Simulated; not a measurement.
## Energy landscape near a LiAgC2 structure

Theory: DFT PBE, scalar-relativistic, plane waves, PAW.

Plane waves to 420 eV, a k mesh through Γ of 9×9×6 on the computed 4-atom cell and Gaussian smearing (0.02 eV); no spin polarisation.

Reference cell:

```xyz
4
Lattice="3.8416 0.0000 0.0000 -1.9208 3.3269 0.0000 0.0000 0.0000 5.3556" Properties=species:S:1:pos:R:3 pbc="T T T"
Li    0.0000    0.0000    2.6778
Ag    1.9208    1.1090    0.0000
C     1.9208    1.1090    3.3024
C     1.9208    1.1090    2.0532
```

Each variant moves atoms of this cell by the vectors given, if any (Å), and then applies a symmetric strain (tensor components, Cartesian axes). The reference cell isn't relaxed at this level. Energies are per atom at zero smearing, counted from the lowest variant. Pressure is positive in compression.

1. strain (xx yy zz yz xz xy, %) -2.15 -2.15 -1.55 0.50 -0.18 0.19; moves: Li1 (0.007, -0.020, -0.138); Ag2 (-0.005, -0.152, 0.075); C3 (-0.101, 0.072, 0.079); C4 (0.099, 0.100, -0.016)
2. strain (xx yy zz yz xz xy, %) 1.03 1.03 10.04 0.00 0.00 0.00; moves: C3 (0.000, 0.000, 0.212); C4 (0.000, 0.000, -0.212)
3. strain (xx yy zz yz xz xy, %) 1.68 1.68 0.18 0.00 0.00 0.00; moves: C3 (0.000, 0.000, 0.212); C4 (0.000, 0.000, -0.212)

```json
{"result": "A", "ΔE (meV/atom)": "849.3", "P (GPa)": "-3.73", "largest force (eV/Å)": "12.95", "gap on mesh (eV)": "0"}
{"result": "B", "ΔE (meV/atom)": "0.0", "P (GPa)": "-2.23", "largest force (eV/Å)": "6.81", "gap on mesh (eV)": "1.17"}
{"result": "C", "ΔE (meV/atom)": "1140.4", "P (GPa)": "-12.79", "largest force (eV/Å)": "8.80", "gap on mesh (eV)": "0"}
```

Q: Which variant gave which result?

A: A is 3, B is 1, C is 2. The pressure falls as the cell grows: from the smallest volume to the largest the variants are 1, 3, 2.

An odd mesh misses points on the zone edge, so a gap read on it can be too wide. The smearing is narrow for a metal on this mesh.

Timing: 3 timed runs behind this (PBE single point; inputs of 4 atoms) needed 11 to 48 s of wall time each, on one thread (processor not recorded). Launch command: `dft run input.yaml --threads 1 --pin off --max-ram 1331MiB --backend cpu --events-out ev --progress --plain --runs-dir out`. The program was a development build.
